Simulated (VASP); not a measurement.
BP: single point with PBE0(alpha)

BP:

```xyz
4
Lattice="3.1883 0.0000 0.0000 -1.5942 2.7612 0.0000 0.0000 0.0000 5.2901" Properties=species:S:1:pos:R:3 pbc="T T T"
P     0.0000    1.8408    1.9816
P     1.5942    0.9204    4.6267
B     0.0000    1.8408    0.0022
B     1.5942    0.9204    2.6472
```

Measurements of this composition are mostly on another form, of space group No. 216.

```
Program             : VASP 6.6.1
Task                : single point
Functional          : PBE0(alpha)
Potentials or basis : VASP PAW PBE potentials, release 64 (P, B)
Cutoff              : 520 eV
k mesh              : 5 × 5 × 3
Occupations         : fermi-dirac, width 0.05 eV
Spin                : no spin polarisation
```

```yaml
Pressure: -1.5 GPa
Largest_force: 0.034 eV/Å
Band_gap_on_the_k_mesh: 2.80 eV, indirect (least direct gap 4.35 eV)
```

Forces in eV/Å, atoms in the order of the input:
```
P    0.000  0.000  0.034
P    0.000  0.000  0.034
B    0.000  0.000 -0.034
B    0.000  0.000 -0.034
```

Stress tensor (GPa, compression positive):
```
-1.20  0.00  0.00
 0.00 -1.20  0.00
 0.00  0.00 -2.13
```

Levels at points of the mesh, in eV from the valence-band top:
| k point | band 5 | band 6 | band 7 | band 8 | band 9 | band 10 | band 11 | band 12 |
| --- | --- | --- | --- | --- | --- | --- | --- | --- |
| (0.00, 0.00, 0.00) | -2.35 | -0.43 | 0.00 | 0.00 | 4.35 | 4.35 | 4.86 | 4.90 |

It took 3.9 min on 1 thread of Intel(R) Xeon(R) Platinum 8375C CPU @ 2.90GHz (Ice Lake), on a shared host, peak memory 0.16 GiB.

Caveat: the k mesh is coarse (spacing up to 0.46 Å⁻¹), so the values aren't converged, least of all with exact exchange; the PAW data sets were made with another functional, which shifts forces and pressure a little; an odd mesh through Γ misses points on the zone boundary, where band edges often lie.
